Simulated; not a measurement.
Relaxed bulk TaN, space group P-62m (No. 189):

Space group P-62m (No. 189). a = 5.200 Å, b = 5.200 Å, c = 2.910 Å, α = 90.00°, β = 90.00°, γ = 120.00°
| atom | site | symmetry | x | y | z |
| --- | --- | --- | --- | --- | --- |
| Ta | 2d | -6.. | 0.3333 | 0.6667 | 0.5000 |
| Ta | 1a | -62m | 0.0000 | 0.0000 | 0.0000 |
| N | 3f | m2m | 0.3924 | 0.0000 | 0.0000 |

Level of theory: DFT r2SCAN, scalar-relativistic, plane waves, PAW. Cutoff 500 eV, k spacing 0.19 to 0.25 Å⁻¹, dipole correction; no spin polarisation.

Slabs with different planes and terminations (top/bottom plane) are cut from it in 1×1 cells and relaxed. Each holds whole formula units counted by Ta and an excess Δn of N (negative: a deficit); ΔE is its energy over those formula units in the bulk and the excess in the standard state of N. The formation energy of TaN is -2.716 eV a formula unit (uncorrected), so Δμ(N) runs from -2.716 eV to 0 if no other compound intervenes.

| slab | A (Å²) | Δn(N) | ΔE (eV) |
| --- | --- | --- | --- |
| (001) TaN3/TaN3, Ta10N12 | 23.41 | +2.00 | 4.358 |
| (100) TaN/TaN, Ta7N7 | 15.13 | 0 | 6.767 |
| (100) N/N, Ta9N9 | 15.13 | 0 | 6.326 |

Question: Work out each slab's surface energy at the N-rich and N-poor ends.

Answer: γ = [ΔE − Δn·Δμ(N)]/(2A) × 16.02 J/m² per eV/Å², the mean of both faces:

```
                    slab N-rich (J/m²) N-poor (J/m²)
(001) TaN3/TaN3, Ta10N12           1.49           3.35
    (100) TaN/TaN, Ta7N7           3.58           3.58
        (100) N/N, Ta9N9           3.35           3.35
```

Question: Does the lowest surface change with the conditions?

Answer: Yes: among these slabs (001) TaN3/TaN3, Ta10N12 is lowest at the N-rich end and (100) N/N, Ta9N9 at the N-poor end. Their lines cross where (ΔE − Δn·Δμ)/A is equal, at Δμ(N) = -2.71 eV, with γ = 3.35 J/m².

Only the planes named were cut, so another facet can lie lower still. Reconstructions in larger cells weren't sought.

Time and hardware: 11 of the runs behind this took 5.1 s to 43 min of wall time each (median 2.8 min), on 1 to 2 threads of various AMD EPYC, Arm Neoverse and Intel Xeon processors (where recorded). Of these: r2SCAN cell relaxation (6 atoms), 2.3 min on one thread; r2SCAN single point (5 runs, 6 to 22 atoms), 5.1 s to 6.3 min each on 1 to 2 threads; r2SCAN relaxation (3 runs, 14 to 22 atoms), 2.8 to 43 min each on 1 to 2 threads. Each time covers all that its run computed. Some hosts were shared, and the program was a development build.
